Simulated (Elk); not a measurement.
## IrPt: equation of state with PBEsol

The system is IrPt.

```
CELL_PARAMETERS angstrom
1.39242 0.80392 4.49970
-1.39242 0.80392 4.49970
0.00000 -1.60783 4.49970
ATOMIC_POSITIONS crystal
Pt 0.50000 0.50000 0.50000
Ir 0.00000 0.00000 0.00000
```

The cell comes from a database or a generator and needn't be the stable form of this composition.

* Program: Elk 11.2.3 (patched build)
* Task: equation of state
* Functional: PBEsol
* Potentials or basis: APW+lo converged
* rgkmax: 10
* k mesh: 11 × 11 × 11
* Occupations: fermi-dirac, width 0.05 eV
* Spin: no spin polarisation

```yaml
Equilibrium_volume: 14.54 Å³/atom
Bulk_modulus_at_fixed_shape_and_positions: 335 GPa
Pressure_derivative_of_the_bulk_modulus: 5.3
```

Energy against volume, from the lowest point:
| volume (Å³/atom) | energy (meV/atom) |
| --- | --- |
| 14.204 | 8.30 |
| 14.506 | 0.00 |
| 14.809 | 5.03 |
| 15.111 | 21.73 |
| 15.413 | 48.76 |
| 15.715 | 84.65 |
| 16.017 | 128.51 |

All runs of the series together: 39 min on 2 threads of Intel(R) Xeon(R) Platinum 8375C CPU @ 2.90GHz (Ice Lake), on a shared host.

Caveat: the cell was scaled at fixed shape and fractional positions, which overstates the stiffness of a crystal with free parameters, most of all of layers and chains. Spin-orbit coupling is left out, which matters for the levels of Ir, Pt.
